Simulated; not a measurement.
# S on a Zn site in ZnS

Level of theory: DFT PBE, scalar-relativistic, plane waves, PAW. Settings: 420 eV cutoff, 2×2×2 k-mesh, shifted by half a step, Gaussian smearing of 0.01 eV, collinear spin in charge +1 alone.

Host crystal, relaxed:

```cif
data_structure
_symmetry_space_group_name_H-M 'P 1'
_symmetry_Int_Tables_number 1
_cell_length_a 3.8441
_cell_length_b 3.8441
_cell_length_c 6.3046
_cell_angle_alpha 90.000
_cell_angle_beta 90.000
_cell_angle_gamma 120.000
_cell_volume 80.68
loop_
_atom_site_label
_atom_site_type_symbol
_atom_site_fract_x
_atom_site_fract_y
_atom_site_fract_z
_atom_site_occupancy
Zn1 Zn 0.33333 0.66667 0.00027 1
Zn2 Zn 0.66667 0.33333 0.50027 1
S1 S 0.33333 0.66667 0.37473 1
S2 S 0.66667 0.33333 0.87473 1
```

Supercell of 48 atoms, rows in host cell vectors: 0 -2 -1; -2 0 -1; 2 2 -1. Atoms relax at the host's cell, keeping the symmetry that the supercell leaves at the site. The cell is small, so energies carry finite-size errors of tenths of an eV. The host's Kohn–Sham gap is 2.08 eV. Atoms are taken from and returned to the elements' standard states. Charged cells are corrected for image charges with the computed static dielectric tensor (mean 9.2) and aligned with the host's potential at far atoms (alignment terms reach 0.18 eV). No band-filling term is added, and the Fermi level counts from the host's valence band top.

Defect: S on a Zn site set at (0.333, 0.667, 0.000) of the host cell. In charge 0 some atom moved by up to 0.7 Å, so the relaxed defect can differ in kind from the start. Before relaxation its nearest neighbours are 4 S at 2.36 Å.

| charge | E_f at the valence band top (eV) | over the neutral state (eV) | moment (μB) | largest move (Å) | atoms near the site |
| --- | --- | --- | --- | --- | --- |
| +2 | 3.89 | -0.71 | 0.00 | 0.21 | 1 S at 2.09 Å, 3 S at 2.48 Å |
| +1 | 3.97 | -0.62 | 1.00 | 0.41 | 1 S at 2.07 Å, 3 S at 2.65 Å |
| 0 | 4.59 | 0.00 | 0.00 | 0.68 | 1 S at 2.04 Å, 3 S at 2.81 Å |

Among the charges computed the stable one is +2 at the valence band top, changing to +1 at 0.08 eV, changing to 0 at 0.62 eV.

Time and hardware: 5 of the runs behind this (inputs of 2 to 48 atoms) took 10 s to 1.9 min of wall time each (median 40 s), on 1 to 10 threads of various Arm Neoverse and Intel Xeon processors (where recorded). For example: PBE single point, 40 s on 4 threads; PBE relaxation (2 runs), 54 s to 1.9 min each on 4 threads. Launch command of the longest: `dft run input.yaml --threads 4 --pin off --max-ram 10240MiB --backend cpu --events-out ev --progress --plain --runs-dir out`. This isn't a like-for-like benchmark. Some machines were shared, and the program was a development build.
